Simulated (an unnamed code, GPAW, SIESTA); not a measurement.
**Ti3Nb: 3 runs at one level of theory**

```
CELL_PARAMETERS angstrom
-1.97757 1.97757 4.49151
1.97757 -1.97757 4.49151
1.97757 1.97757 -4.49151
ATOMIC_POSITIONS crystal
Nb 0.00000 0.00000 0.00000
Ti 0.50000 0.50000 0.00000
Ti 0.25000 0.75000 0.50000
Ti 0.75000 0.25000 0.50000
```

The cell comes from a database or a generator and needn't be the stable form of this composition.

Alike in all runs: task single point; functional PBEsol; k mesh 9 × 9 × 9; occupations fermi-dirac, width 0.05 eV; no spin polarisation; no spin-orbit coupling. Pressure is positive in compression and, in plane waves, holds the error of the finite cutoff.

```
                                                                                      program and potentials  plane-wave cutoff (eV)         notes  pressure (GPa)
                                                           GPAW, PAW data sets generated for this functional                     600             -           -5.43
                                                             unnamed, all-electron LAPW, scalar-relativistic                       -             -           -5.05
SIESTA, files PseudoDojo sr-pbesol-0.4.1-standard, DZP (energy shift 0.003 Ry; two zetas on semicore shells)                       -  atomic basis           -4.33
```

The pressure spans -5.43 (GPAW, PAW data sets generated for this functional) to -4.33 GPa (SIESTA, files PseudoDojo sr-pbesol-0.4.1-standard, DZP (energy shift 0.003 Ry; two zetas on semicore shells)), with all-electron results at -5.05. Rows in atomic bases carry the error of their basis and grid, which can be large.

The functional is the same throughout but for its coding, so the spread measures potentials, basis and numerics; runs on potential files found faulty are left out.

Wall times with 4 atoms in the input: PBEsol single point in the unnamed code, 34 s on 2 threads of Arm Neoverse V1. Each time covers all that its run computed. The hosts were shared, so the times are rough. The unnamed code was a development build.
